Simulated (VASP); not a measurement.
# HgS (P3_221) in VASP: notebook, part 2 of 3

VASP 6.6.1.

## Step 3: Relaxation of cell and atoms, LDA

This run uses another cell than the first one, of 23.55 Å³/atom, 0.989 times its volume.

The input, INCAR:

```
PREC = Accurate ; ENCUT = 600
EDIFF = 1E-6 ; ISMEAR = 0
SIGMA = 0.03 ; LREAL = False
LASPH = True ; NELM = 80
ALGO = Normal ; ISIF = 3
LWAVE = False ; LCHARG = False
IBRION = 2 ; NSW = 90
EDIFFG = -0.01 ; KPAR = 2
```

The input, KPOINTS:

```
regular mesh
0
Gamma
  9 9 3
```

The input, POSCAR:

```
HgS
1.0
    4.1450000000      0.0000000000      0.0000000000
   -2.0725000000      3.5896752987      0.0000000000
    0.0000000000      0.0000000000      9.4960000000
Hg S
3 3
Direct
    0.7198000000      0.0000000000      0.6666666667
    0.0000000000      0.7198000000      0.3333333333
    0.2802000000      0.2802000000      0.0000000000
    0.4889000000      0.0000000000      0.1666666667
    0.0000000000      0.4889000000      0.8333333333
    0.5111000000      0.5111000000      0.5000000000
```

Potentials or basis: VASP PAW LDA potentials, release 64 (Hg, S).

Launch:

```sh
$ cat potpaw_LDA.64/Hg/POTCAR potpaw_LDA.64/S/POTCAR > POTCAR
$ mpirun -np 2 vasp_std > vasp.out
```

OUTCAR:

```text
PREC = Accurate
   ENCUT = 600
   EDIFF = 1E-6
   ISMEAR = 0
   LREAL = False
   LASPH = True
   NELM = 80
   ISIF = 3
   IBRION = 2
   NSW = 90
   EDIFFG = -0.01

 ion  position               nearest neighbor table
   1  0.720  0.000  0.667-   5 2.37   6 2.37   5 3.09   6 3.09   5 3.29   6 3.29   3 3.75   2 3.75

   2  0.000  0.720  0.333-   4 2.37   6 2.37   4 3.09   6 3.09   4 3.29   6 3.29   3 3.75   1 3.75

   3  0.280  0.280  0.000-   5 2.37   4 2.37   5 3.09   4 3.09   4 3.29   5 3.29   1 3.75   2 3.75

   4  0.489  0.000  0.167-   2 2.37   3 2.37   2 3.09   3 3.09   2 3.29   3 3.29
   5  0.000  0.489  0.833-   1 2.37   3 2.37   1 3.09   3 3.09   1 3.29   3 3.29
   6  0.511  0.511  0.500-   2 2.37   1 2.37   2 3.09   1 3.09   1 3.29   2 3.29

  LATTYP: Found a hexagonal cell.
 ALAT       =     4.1450000000
 C/A-ratio  =     2.2909529554

  Lattice vectors:

 A1 = (   4.1450000000,   0.0000000000,   0.0000000000)
 A2 = (  -2.0725000000,   3.5896752987,   0.0000000000)
 A3 = (   0.0000000000,   0.0000000000,   9.4960000000)

Analysis of symmetry for initial positions (statically):
=====================================================================
 Subroutine PRICEL returns:
 Original cell was already a primitive cell.

 Routine SETGRP: Setting up the symmetry group for a
 hexagonal supercell.

 Subroutine GETGRP returns: Found  6 space group operations
 (whereof  2 operations were pure point group operations)
 out of a pool of 24 trial point group operations.

The static configuration has the point symmetry C_2 .
 The point group associated with its full space group is D_3 .

Analysis of symmetry for dynamics (positions and initial velocities):
=====================================================================
 Subroutine PRICEL returns:
 Original cell was already a primitive cell.

 Routine SETGRP: Setting up the symmetry group for a
[... 153 lines left out ...]
   NGX = 17   NGY = 17   NGZ = 37

--------------------------------------- Ionic step        1  -------------------------------------------

 number of electron      54.0000002 magnetization

 Free energy of the ion-electron system (eV)
  ---------------------------------------------------
  ext. energy  EPLUGINS =         0.00000000
  ---------------------------------------------------
  free energy    TOTEN  =       -17.79001032 eV

  energy without entropy =      -17.79001032  energy(sigma->0) =      -17.79001032

------------------------ aborting loop because EDIFF is reached ----------------------------------------

  FORCE on cell =-STRESS in cart. coord.  units (eV):
  Direction    XX          YY          ZZ          XY          YZ          ZX
  --------------------------------------------------------------------------------------
  -------------------------------------------------------------------------------------
  Total       -0.8974956     -0.8974956     -0.9587065     -0.0000000      0.0000000      0.0000000
  in kB      -10.1770644    -10.1770644    -10.8711585     -0.0000000      0.0000000      0.0000000
  external PRESSURE =     -10.4084291 kB  Pullay stress =       0.0000000 kB
[... 101 lines left out ...]
  FREE ENERGIE OF THE ION-ELECTRON SYSTEM (eV)
  ---------------------------------------------------
  free  energy   TOTEN  =       -17.8034935269 eV

  energy  without entropy=      -17.8034935269  energy(sigma->0) =      -17.80349353

[... ionic steps 4 to 23 ...]

--------------------------------------- Ionic step       24  -------------------------------------------

 number of electron      54.0000001 magnetization

------------------------ aborting loop because EDIFF is reached ----------------------------------------
[... 75 lines left out ...]
--------------------------------------- Ionic step       26  -------------------------------------------

 number of electron      54.0000001 magnetization

 Free energy of the ion-electron system (eV)
  ---------------------------------------------------
  ext. energy  EPLUGINS =         0.00000000
  ---------------------------------------------------
  free energy    TOTEN  =       -17.86674957 eV

  energy without entropy =      -17.86674957  energy(sigma->0) =      -17.86674957

 E-fermi :   3.1078     XC(G=0): -10.5392

 val. band max:        2.9309038930   @ k =   0.0000   0.1111   0.3333
 cond. band min:       3.8004240447   @ k =   0.0000   0.0000   0.0000
 fundamental gap:      0.8695201517
 Fermi energy:         3.1077886255

 k-point     1 :       0.0000    0.0000    0.0000
  band No.  band energies     occupation
      1     -10.6615      2.00000
      2      -9.6484      2.00000
      3      -9.6484      2.00000
      4      -4.5093      2.00000
      5      -4.5093      2.00000
      6      -4.1264      2.00000
[... 829 lines left out ...]
     31       7.2435      0.00000
     32       8.1243      0.00000

 [... further k-points ...]
[... 5 lines left out ...]
  --------------------------------------------------------------------------------------
  -------------------------------------------------------------------------------------
  Total       -0.0490768     -0.0490768     -0.0269287      0.0000000     -0.0000000      0.0000000
  in kB       -0.5989576     -0.5989576     -0.3286518      0.0000000     -0.0000000      0.0000000
  external PRESSURE =      -0.5088557 kB  Pullay stress =       0.0000000 kB
[... 21 lines left out ...]
  FREE ENERGIE OF THE ION-ELECTRON SYSTEM (eV)
  ---------------------------------------------------
  free  energy   TOTEN  =       -17.8667495675 eV

  energy  without entropy=      -17.8667495675  energy(sigma->0) =      -17.86674957

 reached required accuracy - stopping structural energy minimisation
```

CONTCAR:

```text
HgS
   1.00000000000000
     4.0388366276709915    0.0000000000000000    0.0000000000000000
    -2.0194183138354957    3.4977351213106114    0.0000000000000000
    -0.0000000000000000   -0.0000000000000000    9.2928123938419525
  Hg              S
     3     3
Direct
     0.6783245779288699    0.0000000000000000    0.6666666667000030
     0.9999999999999993    0.6783245779288681    0.3333333332999970
     0.3216754220711309    0.3216754220711317    1.0000000000000000
     0.5229866078176207    1.0000000000000000    0.1666666667000030
     0.0000000000000010    0.5229866078176227    0.8333333332999970
     0.4770133921823783    0.4770133921823773    0.5000000000000000

  0.00000000E+00  0.00000000E+00  0.00000000E+00
  0.00000000E+00  0.00000000E+00  0.00000000E+00
  0.00000000E+00  0.00000000E+00  0.00000000E+00
  0.00000000E+00  0.00000000E+00  0.00000000E+00
  0.00000000E+00  0.00000000E+00  0.00000000E+00
  0.00000000E+00  0.00000000E+00  0.00000000E+00
```

Wall time 8 min (2 MPI ranks of Intel Xeon 6975P-C (Granite Rapids), shared host); peak memory 0.35 GiB.

Results:

- Free energy: -17.8667 eV
- Relaxed volume: 21.88 Å³/atom
- Relaxed cell: a = 4.039 Å, b = 4.039 Å, c = 9.293 Å, α = 90.00°, β = 90.00°, γ = 120.00°
- Space group after relaxing (to 0.05 Å): P3_221 (No. 154)
- Energy gained by relaxing: 12.8 meV/atom
- Ionic steps: 26
- Pressure after relaxing: -0.1 GPa
- Largest force after relaxing: 0.009 eV/Å
- Band gap on the k mesh: 0.87 eV, indirect (least direct gap 0.92 eV)

Forces in eV/Å, atoms in the order of the input:
```
Hg   0.009  0.000  0.000
Hg  -0.005  0.008  0.000
Hg  -0.005 -0.008  0.000
S   -0.008  0.000  0.000
S    0.004 -0.007  0.000
S    0.004  0.007  0.000
```

Step by step:
```csv
step,energy change (eV),largest force (eV/Å),pressure (GPa),volume (Å³)
1,0.0000,0.1792,-1.04,141.29
2,-0.0134,0.3133,0.32,138.19
3,-0.0135,0.3249,0.43,137.93
4,-0.0262,0.2462,0.32,137.10
5,-0.0452,0.1320,0.13,134.63
6,-0.0458,0.1448,0.10,134.17
7,-0.0495,0.1312,-0.16,134.41
8,-0.0549,0.0910,-0.85,135.12
9,-0.0562,0.0878,-0.79,135.00
10,-0.0597,0.0769,-0.64,134.63
11,-0.0651,0.0561,-0.35,133.89
12,-0.0692,0.1058,0.28,132.42
13,-0.0706,0.0965,0.19,132.40
14,-0.0730,0.0683,-0.05,132.34
15,-0.0733,0.0550,-0.17,132.31
16,-0.0746,0.0567,-0.03,131.92
17,-0.0757,0.0595,0.24,131.23
18,-0.0765,0.0182,-0.10,131.52
19,-0.0765,0.0184,-0.07,131.50
20,-0.0766,0.0154,0.00,131.35
21,-0.0767,0.0143,0.01,131.29
22,-0.0767,0.0120,0.06,131.18
23,-0.0767,0.0133,0.02,131.25
24,-0.0767,0.0118,-0.02,131.29
25,-0.0767,0.0106,-0.04,131.32
26,-0.0767,0.0093,-0.05,131.28
```

Final structure:
```yaml
crystal:
  lattice:
    - [4.03884, 0.00000, 0.00000]
    - [-2.01942, 3.49774, 0.00000]
    - [0.00000, 0.00000, 9.29281]
  atoms:
    - { symbol: Hg, position: [0.67832, 0.00000, 0.66667] }
    - { symbol: Hg, position: [0.00000, 0.67832, 0.33333] }
    - { symbol: Hg, position: [0.32168, 0.32168, 0.00000] }
    - { symbol: S, position: [0.52299, 0.00000, 0.16667] }
    - { symbol: S, position: [0.00000, 0.52299, 0.83333] }
    - { symbol: S, position: [0.47701, 0.47701, 0.50000] }
```

Caveat: spin-orbit coupling is left out, which moves the levels of the heavy elements; an odd mesh through Γ misses points on the zone boundary, where band edges often lie.

## Step 4: Relaxation of cell and atoms, LDA

This run uses another cell than the first one, of 21.88 Å³/atom, 0.919 times its volume.

The input, INCAR:

```
PREC = Accurate ; ENCUT = 600
EDIFF = 1E-7 ; ISMEAR = 0
SIGMA = 0.03 ; LREAL = False
LASPH = True ; NELM = 80
ALGO = Normal ; ISIF = 3
LWAVE = False ; LCHARG = False
IBRION = 2 ; NSW = 90
EDIFFG = -0.005 ; KPAR = 2
```

KPOINTS is that of step 3.

The input, POSCAR:

```
HgS                                     
1.0
    4.0388366277      0.0000000000      0.0000000000
   -2.0194183138      3.4977351213      0.0000000000
   -0.0000000000     -0.0000000000      9.2928123938
  Hg              S             
     3     3
Direct
     0.6783245779288699    0.0000000000000000    0.6666666667000030
     0.9999999999999993    0.6783245779288681    0.3333333332999970
     0.3216754220711309    0.3216754220711317    1.0000000000000000
     0.5229866078176207    1.0000000000000000    0.1666666667000030
     0.0000000000000010    0.5229866078176227    0.8333333332999970
     0.4770133921823783    0.4770133921823773    0.5000000000000000
```

Launch:

```sh
$ cat potpaw_LDA.64/Hg/POTCAR potpaw_LDA.64/S/POTCAR > POTCAR
$ mpirun -np 2 vasp_std > vasp.out
```

It took 1.8 min on 2 MPI ranks of Intel Xeon 6975P-C (Granite Rapids), shared host; peak memory 0.3 GiB.

Results (log left out):

```yaml
Free_energy: -17.8661 eV
Energy_gained_by_relaxing: 0.0 meV/atom
Ionic_steps: 7
Pressure_after_relaxing: 0.0 GPa
Largest_force_after_relaxing: 0.003 eV/Å
Band_gap_on_the_k_mesh: 0.89 eV, indirect (least direct gap 0.94 eV)
```

Forces in eV/Å, atoms in the order of the input:
```
Hg   0.003  0.000  0.000
Hg  -0.002  0.003  0.000
Hg  -0.002 -0.003  0.000
S    0.001  0.000  0.000
S   -0.001  0.001  0.000
S   -0.001 -0.001  0.000
```

The path:
| step | energy change (eV) | largest force (eV/Å) | pressure (GPa) | volume (Å³) |
| --- | --- | --- | --- | --- |
| 1 | 0.0000 | 0.0089 | -0.04 | 131.28 |
| 2 | 0.0000 | 0.0084 | 0.04 | 131.17 |
| 3 | 0.0000 | 0.0085 | 0.02 | 131.19 |
| 4 | 0.0000 | 0.0081 | 0.01 | 131.20 |
| 5 | -0.0001 | 0.0070 | 0.01 | 131.24 |
| 6 | -0.0001 | 0.0048 | -0.01 | 131.30 |
| 7 | -0.0002 | 0.0033 | 0.02 | 131.28 |

Final structure:
```cif
data_structure
_symmetry_space_group_name_H-M 'P 1'
_symmetry_Int_Tables_number 1
_cell_length_a 4.0360
_cell_length_b 4.0360
_cell_length_c 9.3063
_cell_angle_alpha 90.000
_cell_angle_beta 90.000
_cell_angle_gamma 120.000
_cell_volume 131.28
loop_
_atom_site_label
_atom_site_type_symbol
_atom_site_fract_x
_atom_site_fract_y
_atom_site_fract_z
_atom_site_occupancy
Hg1 Hg 0.68008 0.00000 0.66667 1
Hg2 Hg 0.00000 0.68008 0.33333 1
Hg3 Hg 0.31992 0.31992 0.00000 1
S1 S 0.52231 0.00000 0.16667 1
S2 S 0.00000 0.52231 0.83333 1
S3 S 0.47769 0.47769 0.50000 1
```

Levels at points of the mesh, in eV from the valence-band top:
| k point | band 24 | band 25 | band 26 | band 27 | band 28 | band 29 | band 30 | band 31 |
| --- | --- | --- | --- | --- | --- | --- | --- | --- |
| (0.00, 0.00, 0.00) | -1.29 | -0.45 | -0.05 | -0.05 | 0.89 | 3.03 | 3.03 | 4.94 |

Caveat: spin-orbit coupling is left out, which moves the levels of the heavy elements; an odd mesh through Γ misses points on the zone boundary, where band edges often lie. A hybrid or GW would open this gap; LDA tends to underestimate it.

(Part 2 of 3 ends here.)
